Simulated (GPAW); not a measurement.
Crystal: SrO.

```
CELL_PARAMETERS angstrom
0.00000 2.56630 2.56630
2.56630 0.00000 2.56630
2.56630 2.56630 0.00000
ATOMIC_POSITIONS crystal
Sr 0.50000 0.50000 0.50000
O 0.00000 0.00000 0.00000
```

```yaml
Program: GPAW 26.7.0
Task: relaxation of cell and atoms
Functional: LDA
Potentials_or_basis: the program's PAW data sets (release 1.2.1) made for this functional
Cutoff: 800 eV
Basis: pw
k_mesh: 9 × 9 × 9
Occupations: fermi-dirac, width 0.05 eV
Spin: no spin polarisation
```

At the start: pressure -3.2 GPa; volume 16.90 Å³/atom.

Problem. Where does the relaxation end?

Solution. Over 3 steps the energy falls by 5.5 meV/atom and the volume is 16.32 Å³/atom (-3.4 %); space group Fm-3m (No. 225, to 0.05 Å).

Step by step:
```csv
step,energy change (eV),largest force (eV/Å),pressure (GPa),volume (Å³)
1,0.0000,0.0000,-3.24,33.80
2,-0.0043,0.0000,-2.58,33.56
3,-0.0110,0.0000,0.13,32.64
```

Final structure:
```xyz
2
Lattice="0.0000 2.5366 2.5366 2.5366 0.0000 2.5366 2.5366 2.5366 0.0000" Properties=species:S:1:pos:R:3 pbc="T T T"
Sr    2.5366    2.5366    2.5366
O     0.0000    0.0000    0.0000
```

Caveat: the real-space grid changes only in steps as the cell moves.

The LDA cell relaxation behind this (2 atoms in its input) took 38 s of wall time on one thread of Arm Neoverse V2. The host was shared with other jobs, which can slow a run.
